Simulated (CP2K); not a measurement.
Runs of CP2K 2026.2 on CaF2. The structure is tetragonal, space group P4/mmm (No. 123). Conventional cell: a = 3.750 Å, b = 3.750 Å, c = 3.023 Å, α = 90.00°, β = 90.00°, γ = 90.00°. Around Ca (site symmetry 4/mmm) lie 8 F at 2.41 Å. F (site symmetry mmm) is surrounded by 4 Ca at 2.41 Å and 4 F at 2.65 Å. The cell comes from a database or a generator and needn't be the stable form of this composition.

| task | level | potentials or basis | cell | k mesh | smearing | NGRIDS | EXTRAPOLATION | optimiser | most steps | KEEP_SPACE_GROUP | gap on the mesh (eV) | pressure (GPa) | relaxed volume (Å³/atom) |
| --- | --- | --- | --- | --- | --- | --- | --- | --- | --- | --- | --- | --- | --- |
| relaxation of cell and atoms | BLYP | GTH_POTENTIALS Ca GTH-BLYP-q10, F GTH-BLYP-q7; DZVP-MOLOPT-PBE-GTH basis | relaxed | 6 × 6 × 7 | fermi-dirac 0.05 eV | 4 | USE_PREV_P | BFGS | 40 | yes | 5.12 | 0.0 | (b) |
| band structure | TB-mBJ | POTENTIAL_UZH Ca GTH-PBE-q10, F GTH-PBE-q7; TZVP-MOLOPT-PBE-GTH basis | as given | 7 × 7 × 9 | fermi-dirac 0.1 eV | 4 | - | - | - | - | 5.59 | - | - |
| relaxation of cell and atoms | BLYP+D4 | GTH_POTENTIALS Ca GTH-BLYP-q10, F GTH-BLYP-q7; DZVP-MOLOPT-PBE-GTH basis | relaxed | 6 × 6 × 7 | fermi-dirac 0.05 eV | 4 | USE_PREV_P | BFGS | 40 | yes | 5.12 | 0.0 | 14.22 |
| relaxation of cell and atoms | BLYP+D3(BJ) | GTH_POTENTIALS Ca GTH-BLYP-q10, F GTH-BLYP-q7; DZVP-MOLOPT-PBE-GTH basis | relaxed | 6 × 6 × 7 | fermi-dirac 0.05 eV | 4 | USE_PREV_P | BFGS | 40 | yes | 5.12 | 0.0 | 13.88 |
| band structure | PBE | POTENTIAL_UZH Ca GTH-PBE-q10, F GTH-PBE-q7; TZVP-MOLOPT-PBE-GTH basis | as given | 7 × 7 × 9 | fermi-dirac 0.0259 eV | 5 | - | - | - | - | (a) | 0.8 | - |

Alike in all rows: no spin polarisation.

Question: Estimate the missing entries.

Answer: (a) 5.17; (b) 14.62.

Caveats: the basis of atomic orbitals isn't converged, which shifts pressures, moduli and gaps; the potentials were made for another functional, which shifts forces and pressure (some runs); an odd mesh through Γ misses points on the zone boundary, where band edges often lie (some runs); this is a model potential without an energy functional, so only levels have meaning (some runs).

Wall-clock times with 3 atoms in the input: PBE band structure, 33 s; TB-mBJ band structure, 78 s; BLYP+D3(BJ) cell relaxation, 1.9 min; BLYP+D4 cell relaxation, 2.3 min; BLYP cell relaxation, 3 min. They ran on one thread of AMD EPYC 7R43 (Zen 3) or Arm Neoverse V2. Launch command of the longest: `OMP_NUM_THREADS=1 cp2k.psmp -i caf2_vcrelax.inp -o caf2_vcrelax.out`. This isn't a like-for-like benchmark. The hosts were shared with other jobs, which can slow a run.
